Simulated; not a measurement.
# LDA, PBE, PBEsol and r²SCAN on Rb

```yaml
crystal:
  lattice:
    - [-2.37899, 2.37899, 8.48867]
    - [2.37899, -2.37899, 8.48867]
    - [2.37899, 2.37899, -8.48867]
  atoms:
    - { symbol: Rb, position: [0.25000, 0.75000, 0.50000] }
    - { symbol: Rb, position: [0.50000, 0.50000, 0.00000] }
```

Atom numbers follow the list: Rb1, Rb2.

The conventional cell has a = 4.758 Å, b = 4.758 Å, c = 16.977 Å, α = 90.00°, β = 90.00°, γ = 90.00°.

The cell is the one relaxed in the Materials Project (mp-639736), not relaxed further here; entries there can be hypothetical.

One fixed cell is solved with several functionals by all-electron LAPW, scalar-relativistically. A positive pressure means that the functional wants a larger cell.

Numerical set-up: a Γ-centred 12×12×12 k mesh, Fermi–Dirac smearing of 0.03 eV, basis error target 0.5 meV/atom, no spin polarisation.

```
setting  P (GPa)  lowest level at Γ above −25 eV, from the valence-band top or, without a gap, the Fermi level (eV)
 r²SCAN        ?                                                                                                  ?
    LDA    -0.37                                                                                             -13.07
 PBEsol    -0.13                                                                                             -13.09
    PBE     0.00                                                                                             -13.14
```

**Question.** What belongs in the row "r²SCAN", column "P (GPa)"?

**Answer.** 0.04.

**Question.** What belongs in the row "r²SCAN", column "lowest level at Γ above −25 eV, from the valence-band top or, without a gap, the Fermi level (eV)"?

**Answer.** -13.84.

Timing: 4 timed runs behind this (inputs of 2 atoms) needed 14 to 27 s of wall time each, on one thread (processor not recorded). Launch command of the longest: `dft run input.yaml --threads 1 --pin off --max-ram 2048MiB --backend cpu --events-out ev --progress --plain --runs-dir out`. The program was a development build.
